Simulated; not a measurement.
ZnCl2 (started from an entry of an open crystallographic database), relaxed with r2SCAN in a plane-wave code. It is tetragonal, I-42d (No. 122); conventional cell a = 5.527 Å, c = 10.152 Å, 25.84 Å³ an atom. Zn is surrounded by 4 Cl at 2.28 Å; Cl is surrounded by 2 Zn at 2.28 Å.

The axes x, y and z are those of this cell:
```yaml
crystal:
  lattice:
    - [-2.76356, 2.76356, 5.07608]
    - [2.76356, -2.76356, 5.07608]
    - [2.76356, 2.76356, -5.07608]
  atoms:
    - { symbol: Zn, position: [0.00000, 0.00000, 0.00000] }
    - { symbol: Zn, position: [0.75000, 0.25000, 0.50000] }
    - { symbol: Cl, position: [0.37500, 0.35820, 0.48320] }
    - { symbol: Cl, position: [0.64180, 0.12500, 0.01680] }
    - { symbol: Cl, position: [0.87500, 0.89180, 0.51680] }
    - { symbol: Cl, position: [0.10820, 0.62500, 0.98320] }
```

Unstrained: With PBE the gap is 4.125 eV and direct, at Γ. The r2SCAN gap is direct at Γ: 4.735 eV. HSE06 gives a direct gap of 5.656 eV at Γ. Meshes: PBE 6×6×6, r2SCAN 6×6×6, HSE06 4×4×4. Strains are changes of length per length, and xy shears are angles. After each strain the atoms were relaxed again with r2SCAN within the symmetry that the strain leaves, so tilts or polar shifts that break it weren't tested; points keep the names that they have in the unstrained zone. Calculated for a static, non-magnetic cell.

(1) Apply xy shear, engineering strain (angle) +3.47 %. How far does the gap move, against the unstrained cell?

(2) Apply uniaxial +5.42 % along y, other directions held. How far does the gap move, against the unstrained cell?

(3) Apply isotropic +1.37 % on every length. How far does the gap move, against the unstrained cell?

Answers

(1) PBE: the gap goes from 4.125 to 4.124 eV (-0.001 eV); with r2SCAN the top three valence levels at Γ, grouped 1+2 from the top over 67 meV, become 1+1+1 over 91 meV. r2SCAN: the gap goes from 4.735 to 4.733 eV (-0.002 eV). HSE06: the gap goes from 5.656 to 5.655 eV (-0.001 eV). The r2SCAN energy rises by 0.6 meV an atom.

(2) PBE: the gap goes from 4.125 to 4.149 eV (+0.024 eV); with r2SCAN the top three valence levels at Γ, grouped 1+2 from the top over 67 meV, become 1+1+1 over 133 meV. r2SCAN: the gap goes from 4.735 to 4.762 eV (+0.027 eV). HSE06: the gap goes from 5.656 to 5.683 eV (+0.027 eV). The r2SCAN energy rises by 3.4 meV an atom.

(3) PBE: the gap goes from 4.125 to 4.147 eV (+0.022 eV); with r2SCAN the top three valence levels at Γ, grouped 1+2 from the top over 67 meV, become 1+2 over 45 meV. r2SCAN: the gap goes from 4.735 to 4.759 eV (+0.024 eV). HSE06: the gap goes from 5.656 to 5.681 eV (+0.025 eV). The r2SCAN energy rises by 1.5 meV an atom.

The meshes of the hybrids are coarse, so their gaps aren't converged to the digits shown.

The splittings at Γ are without spin-orbit coupling, which regroups them where it is of like size or larger.

Wall-clock times with 6 atoms in the input: PBE single point (4 runs), 3.6 to 5.8 s each; r2SCAN single point (4 runs), 8.6 to 12 s each; HSE06 single point (4 runs), 90 s to 2 min each. They ran on 4 threads of Arm Neoverse V2. Launch command: `dft run input.yaml --threads 4 --pin off --max-ram 4608MiB --backend cpu --events-out ev --progress --plain --runs-dir out`. This isn't a like-for-like benchmark. The hosts were shared, and the program was a development build.
